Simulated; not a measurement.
# BP: LAPW beside PAW, part 2 of 2

The same cell of BP is computed with LAPW, all electrons, PAW with frozen cores and all-electron PAW on datasets made for the crystal, to set the results side by side.

DFT PBE; a database cell (COD). «Crystal datasets» are all-electron PAW datasets made for this crystal. Earlier steps stand in the parts before.

## (4) All-electron PAW on datasets made for the crystal

Input file input.yaml:

```yaml
crystal:
  lattice:
    - [0.0, 2.269, 2.269]
    - [2.269, 0.0, 2.269]
    - [2.269, 2.269, 0.0]
  atoms:
    - { symbol: B, position: [0.0, 0.0, 0.0] }
    - { symbol: P, position: [0.75, 0.75, 0.75] }
kpoints:
  mp_grid: { grid: [12, 12, 12] }
  band_path:
    path:
      - [0.0, 0.0, 0.0]
      - [-0.5, -0.5, 0.0]
      - [-0.375, -0.375, 0.25]
      - [-0.375, 0.0, 0.375]
      - [0.0, 0.0, 0.0]
      - [0.0, 0.0, 0.5]
      - [-0.5, -0.25, 0.25]
      - [-0.5, -0.5, 0.0]
    npoints: 8
scf:
  occupations: { method: fermi_dirac, width: 0.08 }
hamiltonian:
  xc: pbe
  pseudopotentials: { kind: all_electron, datasets: crystal }
output:
  forces: true
  stress: true
  eigenvalues: true
  efg: { contact_densities: true }
```

Output:

```text
hamiltonian.pseudopotentials.datasets: crystal makes datasets for this crystal and solves the spheres of its atoms anew in each pass: cutoff 280.0 eV, the density's 1400.0 eV; for an error of 0.50 meV an atom under PBE, 1.0 meV for the cell; an energy difference from a run of another recipe may be off by several times the error for the cell, under r2SCAN by more, where some 0.1 meV an atom stays at smaller errors; B in spheres of 0.942 Å, 3 of its electrons in bands; P in spheres of 1.016 Å, 5 of its electrons in bands, 8 on its site; only band paths and densities of states list, in semicore columns, the levels of the semicore shells that are solved separately: 2s of P, 2p of P
Engine: dft
Pseudopotentials: kind: all_electron
Pseudopotential: B, paw, valence charge 3, recommended cutoff 280 eV (normal), Koelling and Harmon's equation, gaussian nucleus
Pseudopotential: P, paw, valence charge 13, recommended cutoff 280 eV (normal), Koelling and Harmon's equation, gaussian nucleus
Functional definition: PBE
  parameter kappa = 0.804
  parameter beta = 0.06672455060314922
  exchange = pbe_x(kappa = kappa, mu = beta*pi^2/3)
  correlation = pbe_c(beta = beta)
Crystal: 2 atoms, lattice volume = 23.363 Å³
Basis set: ecut = 280 eV, 259 PW (Γ), exchange–correlation on 40×40×40 points (8 copies of the dense FFT grid, shifted against one another)
Bands: 8, of which v1, the nominal top of the filled ones, is band 4 counted from 1 (3 counted from 0)
Symmetry: 24 space group operations
Space group: F-43m (ITA 216), of the structure as read, at distance tolerance 2.9e-5 Å
k-points: 72 of 1728 (time reversal used)
Non-local potential: B, projectors of the file, l = 0: 1, l = 1: 1
Non-local potential: P, projectors of the file, l = 0: 1, l = 1: 1
PAW form: soft (Blöchl's): semilocal exchange-correlation on the pseudo side does not see the compensation charge
PAW one-centre angular grid: B, 110 points (default); XC on its mesh's 1957 points in the sphere
PAW one-centre angular grid: P, 110 points (default); XC on its mesh's 1891 points in the sphere
Initial density: superposition of atomic densities (neutral atoms: chi_scale 0, normalization atom)
Initial wavefunctions: pseudopotential atomic-orbital guess
Functional: x = pbe(κ = 0.804, μ = 0.2195149727645171), c = pbe(β = 0.06672455060314922)
iter 1 solved again at ethr=2.43e-2 eV; its pass at ethr=1.00e-1 eV (dr2=1.95e0 eV) is discarded
SCF iter   1: F=—  HF=-9986.515765 eV  |F-HF|=—  |Δ(HF+E_count)|=         —  Δρ=9.29e-2  dr2=2.17e0  ethr=2.43e-2  ⟨swp⟩=2.1  Hψ=3420  notcnv=0
preconditioner: auto → none  [insulator: Δε(μ)=1.872 eV  Ē_g=12.962 eV  σ=0.080 eV  W_gap=1.00  n_scr=0 (ndim 8)  ℏωp=21.7 eV  f_vac=0.000  D(μ)=0.00/eV (n_scr^D=0)  ε∞_Penn≈3.8]
iter 2 solved again at ethr=1.78e-3 eV; its pass at ethr=2.43e-2 eV (dr2=1.42e-1 eV) is discarded
SCF iter   2: F=—  HF=-9986.012343 eV  |F-HF|=—  |Δ(HF+E_count)|=   5.03e-1  Δρ=3.03e-2  dr2=1.51e-1  ethr=1.78e-3  ⟨swp⟩=2.6  Hψ=2556  notcnv=0  defer=5
SCF iter   3: F=—  HF=-9986.017172 eV  |F-HF|=—  |Δ(HF+E_count)|=   4.83e-3  Δρ=1.08e-2  dr2=2.03e-2  ethr=1.78e-3  ⟨swp⟩=2.4  Hψ=1184  notcnv=0  defer=1
SCF iter   4: F=—  HF=-9986.020682 eV  |F-HF|=—  |Δ(HF+E_count)|=   3.51e-3  Δρ=1.83e-3  dr2=3.96e-4  ethr=2.54e-4  ⟨swp⟩=2.2  Hψ=1519  notcnv=0  defer=1
SCF iter   5: F=—  HF=-9986.022509 eV  |F-HF|=—  |Δ(HF+E_count)|=   1.83e-3  Δρ=3.62e-4  dr2=1.73e-5  ethr=4.95e-6  ⟨swp⟩=3.0  Hψ=1480  notcnv=0
SCF iter   6: F=—  HF=-9986.022531 eV  |F-HF|=—  |Δ(HF+E_count)|=   2.21e-5  Δρ=1.01e-4  dr2=4.17e-7  ethr=2.16e-7  ⟨swp⟩=2.1  Hψ=880  notcnv=0
SCF iter   7: F=—  HF=-9986.022535 eV  |F-HF|=—  |Δ(HF+E_count)|=   4.44e-6  Δρ=1.81e-5  dr2=6.36e-8  ethr=5.21e-9  ⟨swp⟩=3.0  Hψ=1159  notcnv=0
SCF iter   8: F=-9986.022535 eV  HF=-9986.022535 eV  |F-HF|=2.06e-10  |Δ(HF+E_count)|=   7.19e-9  Δρ=3.92e-6  dr2=1.74e-9  ethr=7.95e-10  ⟨swp⟩=2.0  Hψ=870  notcnv=0
SCF 1 converged in 8 iterations: F = -9986.022518 eV  dr2 = 1.74e-9
  Residual-converged pass: ⟨swp⟩=3.0  Hψ=1147  notcnv=0  max |occ|·‖R‖ = 5.2e-6 eV (tolerance 5.3e-6 eV)  dr2=1.44e-9  dr2_onsite=7.46e-10  max |Δocc| = 2.0e-10
NSCF: frozen V_eff on 57 k-points
SCF converged after 8 iterations
Free energy (F): -9986.022518 eV
Harris-Foulkes:  -9986.022518 eV  (|F-HF|=2.06e-10)
Internal energy: -9986.022512 eV  (E = F + TS)
E sigma→0 (E₀):  -9986.022515 eV
Entropy (-TS):   -0.000005 eV (-0.003 meV/atom)
Past the cutoff: the bands carry plane waves up to 1.75 times it, of which those up to 1.5 times it add -0.000476 eV an atom, each by itself; the spheres take 0.000207 eV an atom off the energy for waves past 1.75 times it
By the cutoff:   a pressure is off by up to 0.008 GPa (1.2 times the spheres' own share and the shells' term, over an atom's volume, and 0.004 GPa: a bound that held against runs at twice the plane waves)
Past the cutoffs: a stress includes 0.0019 GPa for waves and charges beyond them, in addition to the slope of what the spheres take
In the spheres:  the bands' charges fall short by 4.8e-6 e at most (sound up to 1e-3), those of shells solved beside the bands by 1.1e-8 e (sound up to 5e-4)
Fermi energy:    10.801693 eV
--- Per-component energies (eV) ---
  The terms above E_closure are by the made datasets' own strengths, without shells solved beside the bands.
--- Forces (eV/Å), atoms counted from 1 ---
  atom   1  B     -0.00000000     0.00000000     0.00000000
  atom   2  P      0.00000000     0.00000000    -0.00000000
  max |Σ_I F_I| component: 1.11e-16 eV/Å
--- Stress (GPa, compression-positive) ---
        1.081296       0.000000       0.000000
        0.000000       1.081296       0.000000
       -0.000000       0.000000       1.081296
  P = ⅓ Tr σ = 1.0813 GPa (10.813 kbar)
  It holds what live shells' own plane waves past their cutoff add
--- PAW observables at the nuclei: V_zz in 10²¹ V/m², potentials from the cell's mean, atoms counted from 1 ---
  atom   1  B  V_zz =    +0.000000   η = 0.0000   by run symmetry: forbidden
            electrostatic potential = -326.128903 V   contact ρ = 486.126184 e/Å³
  atom   2  P  V_zz =    -0.000000   η = 0.0000   by run symmetry: forbidden
            electrostatic potential = -1495.350670 V   contact ρ = 16028.810503 e/Å³
--- Band table (eV; the first three rows and the last of 72) ---
  k-point 0: bands = ["-5.2573", "10.1995", "10.1995", "10.1995", "13.6066", "13.6066"]
  k-point 1: bands = ["-5.1321", "9.2408", "9.9864", "9.9864", "13.9012", "13.9012"]
  k-point 2: bands = ["-4.7596", "7.3666", "9.5360", "9.5360", "14.2213", "14.5084"]
  k-point 71: bands = ["-0.1303", "2.1460", "4.5303", "4.7342", "15.5286", "16.9606"]
```

Run time: 11 s. Hardware: 1 thread, shared host.

Result: pressure 1.08 GPa; gap 1.24 eV.

```
atom  contact density (e/Å³)
  B1                486.1262
  P2                16028.81
```

## (5) The methods compared

Highest filled and lowest empty level at the labelled points (eV from each run's valence-band top):

```
point  LAPW top  LAPW bottom  PAW top  PAW bottom  crystal datasets top  crystal datasets bottom
    Γ      0.00         3.41     0.00        3.40                  0.00                     3.41
    X     -4.11         1.34    -4.11        1.34                 -4.11                     1.34
    U     -3.50         2.15    -3.50        2.15                 -3.50                     2.15
    K     -3.50         2.15    -3.50        2.15                 -3.50                     2.15
    Γ      0.00         3.41     0.00        3.40                  0.00                     3.41
    L     -1.76         3.78    -1.76        3.78                 -1.76                     3.78
    W     -5.47         5.33    -5.47        5.33                 -5.47                     5.33
    X     -4.11         1.34    -4.11        1.34                 -4.11                     1.34
```

```
          method  pressure (GPa)  gap (eV)  SCF cycles, all passes
            LAPW            1.08      1.24                       6
             PAW            1.13      1.24                       6
crystal datasets            1.08      1.24                       8
```

## (6) Outcome

The summary covers parts 1 to 2.

| quantity | value |
| --- | --- |
| pressure | LAPW 1.08, PAW 1.13, crystal datasets 1.08 GPa |
| gap (LAPW) | 1.24 eV |
| Bader charges (PAW) | B1 +0.46, P2 -0.46 e |

In words: The pressure of 1.1 GPa pushes the cell to expand, with the atoms held in place. The gap is 1.24 eV. It is the Kohn-Sham gap of a semilocal functional, which mostly lies below the gap found in experiment. The top eV of the valence band is mostly B 2p (52 % of the projected weight). The projection holds only the free atom's occupied shells (B 2s, B 2p, P 3s, P 3p in this range). PAW lies +0.04 GPa from LAPW in pressure and less than 0.01 eV in the gap.
